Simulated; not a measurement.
input.yaml

```yaml
crystal:
  lattice:
    - [0.0, 2.6961514508, 2.6961514508]
    - [2.6961514508, 0.0, 2.6961514508]
    - [2.6961514508, 2.6961514508, 0.0]
  atoms:
    - { symbol: Mn, position: [0.5, 0.5, 0.5], spin: 2.36 }
    - { symbol: Mn, position: [0.25, 0.25, 0.25], spin: -0.63 }
    - { symbol: Mn, position: [0.75, 0.75, 0.75], spin: -0.63 }
    - { symbol: Si, position: [0.0, 0.0, 0.0] }
basis:
  ecutwfc: 420
kpoints:
  mp_grid: { grid: [14, 14, 14] }
hamiltonian:
  xc: pbesol
scf:
  occupations: { method: gaussian, width: 0.1 }
output:
  forces: true
  stress: true
  eigenvalues: true
  populations: true
magnetization:
  spin_polarized: true
```

Launched with
```bash
dft run input.yaml --threads 1 --pin off --max-ram 2560MiB --backend cpu --events-out ev --progress --plain --runs-dir out
```

These are results of DFT PBEsol, scalar-relativistic, plane waves, PAW, not measurements.

Part of what the program printed, abridged (final results; tables in files aren't shown):

```
SCF 1 converged in 15 iterations: F = -12228.973829 eV  dr2 = 2.56e-8
SCF converged after 15 iterations
Magnetization: 1.4595 μB (25.2298 up, 23.7702 down)
Absolute magnetization: 1.8805 μB (∫|ρ↑−ρ↓|, with the PAW one-centre terms)
Spin contamination: 0.1948 ħ² per cell (⟨S²⟩ above its minimum at these occupations)
Per-site moments (μB) at R_I (Å): [(1.55521200, 0.96316095), (-0.08852586, 0.96316095), (-0.08852586, 0.96316095), (0.01598959, 0.96316095)]
Free energy (F): -12228.973829 eV
Harris-Foulkes:  -12228.973829 eV  (|F-HF|=2.39e-8)
Internal energy: -12228.948366 eV  (E = F + TS)
E sigma→0 (E₀):  -12228.961098 eV
Entropy (-TS):   -0.025463 eV (-6.366 meV/atom)
Fermi energy:    20.911454 eV
--- Per-component energies (eV) ---
  E_band       = -390.119987
  E_kinetic    = 988.900562
  E_local      = -5204.269626  (includes V_loc(G=0)·N_el)
  E_nonlocal   = 742.988292
  E_hartree    = 2234.399454
  E_xc         = -408.227372
  E_vxc        = -501.899289  (∫ρ·V_xc dr)
  E_paw        = -4303.157017  (= ΣΔE_a)
  E_vpaw       = -884.639249  (= ΣTr[D̂ρ^β])
  E_aug_tail   = -0.000027  (compensation charges beyond the density's cutoff)
  E_ewald      = -6280.123143
  E_core_change = 0.540512  (= ΣΔE_core)
  E_smearing   = -0.025463  (= −TS)
--- Forces (eV/Å), atoms counted from 1 ---
  atom   1  Mn     0.00000000     0.00000000     0.00000000
  atom   2  Mn     0.00000000     0.00000000     0.00000000
  atom   3  Mn     0.00000000     0.00000000     0.00000000
  atom   4  Si     0.00000000     0.00000000     0.00000000
--- Stress (GPa, compression-positive) ---
       26.582246       0.000000       0.000000
        0.000000      26.582246       0.000000
        0.000000       0.000000      26.582246
  P = ⅓ Tr σ = 26.5822 GPa (265.822 kbar)
--- Band table (eV; the first three rows and the last of 208) ---
  k-point 0 ↑: bands = ["-59.0708", "-57.6884", "-57.6434", "-28.0029", "-28.0029", "-28.0029", "-26.6997", "-26.6997", "-26.6997", "-26.4947", "-26.4947", "-26.4947", "8.8844", "16.1208", "16.1208", "16.3840", "16.3840", "16.3840", "18.1316", "18.1316", "18.1316", "21.0610", "21.0610", "21.4363", "21.4363", "21.4363", "22.3131", "22.3131", "26.3017", "26.5788", "26.5788", "26.5788"]
  k-point 1 ↑: bands = ["-59.0703", "-57.6882", "-57.6441", "-28.0042", "-28.0042", "-28.0035", "-26.6968", "-26.6968", "-26.6938", "-26.5008", "-26.4965", "-26.4965", "8.9648", "15.9978", "15.9978", "16.3074", "16.5796", "16.5796", "18.1099", "18.1227", "18.1227", "21.0458", "21.0458", "21.3128", "21.3614", "21.3614", "22.3089", "22.3089", "26.0434", "26.5593", "26.5593", "26.8550"]
  k-point 2 ↑: bands = ["-59.0687", "-57.6877", "-57.6464", "-28.0077", "-28.0077", "-28.0048", "-26.6882", "-26.6882", "-26.6775", "-26.5179", "-26.5017", "-26.5017", "9.2013", "15.8650", "15.8650", "16.0930", "16.9202", "16.9202", "18.0178", "18.1023", "18.1023", "20.9787", "20.9787", "21.0375", "21.1905", "21.1905", "22.2746", "22.2746", "25.5706", "26.5136", "26.5136", "26.5792"]
  k-point 103 ↓: bands = ["-57.7639", "-57.7593", "-57.2783", "-27.0039", "-26.8675", "-26.8185", "-26.7871", "-26.6027", "-26.5983", "-26.1258", "-26.0873", "-26.0383", "11.9321", "14.9459", "15.4034", "16.6909", "17.4210", "18.4025", "18.4854", "18.7315", "19.2622", "19.5133", "20.1887", "20.5356", "21.7920", "21.7979", "21.9320", "22.1290", "22.6850", "22.7764", "22.9798", "28.7850"]
--- Löwdin populations: 4 sites ---
  site symbol q [e]    m [muB]
     0     Mn     14.5574     1.6688
     1     Mn     14.7864    -0.1081
     2     Mn     14.7864    -0.1081
     3     Si      4.3175     0.0169
  spilling = 0.011269 (of n_electrons = 49.000000)
```

The run converged.

Time: 72 s on 1 thread of AMD EPYC (Zen 3), on a shared host, peak memory 0.56 GiB.